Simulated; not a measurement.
SbAs:

```
CELL_PARAMETERS angstrom
2.03271 1.17359 3.71659
-2.03271 1.17359 3.71659
0.00000 -2.34718 3.71659
ATOMIC_POSITIONS crystal
Sb 0.77090 0.77090 0.77090
As 0.22910 0.22910 0.22910
```

The cell is a database's computed one.

Base run:

| Quantity | Value |
| --- | --- |
| Program | unnamed code |
| Functional | BLYP |
| Potentials or basis | all-electron LAPW, scalar-relativistic |
| Cutoff | 251 eV |
| Density cutoff | 1005 eV |
| Basis error allowed | 0.001 eV/atom |
| k mesh | 8 × 8 × 8 |
| Occupations | fermi-dirac, width 0.05 eV |
| Spin | no spin polarisation |

Its results: pressure 5.5 GPa.

Question: After a change of settings the same cell gave: pressure -3.0 GPa. Which change was it?
A. functional from BLYP to PBEsol; potentials or basis from all-electron LAPW, scalar-relativistic to all-electron LAPW, inner shells corrected to Dirac's equation
B. functional from BLYP to LDA
C. functional from BLYP to PBEsol; potentials or basis from all-electron LAPW, scalar-relativistic to all-electron PAW datasets made for the crystal
D. functional from BLYP to PBEsol; k mesh from 8 × 8 × 8 to 6 × 6 × 6

Answer: B.

LDA binds more tightly than BLYP, so the same cell stands under less pressure.

Not every run made on this cell is shown here.

Wall-clock times with 2 atoms in the input: LDA single point, 26 s; LDA band structure, 26 s; PBEsol single point, 32 s; BLYP band structure, 37 s; PBEsol band structure (4 runs), 39 s to 1.7 min each. They ran on one thread of various AMD EPYC and Arm Neoverse processors. This isn't a like-for-like benchmark. The hosts were shared, so the times are rough. The program was a development build.
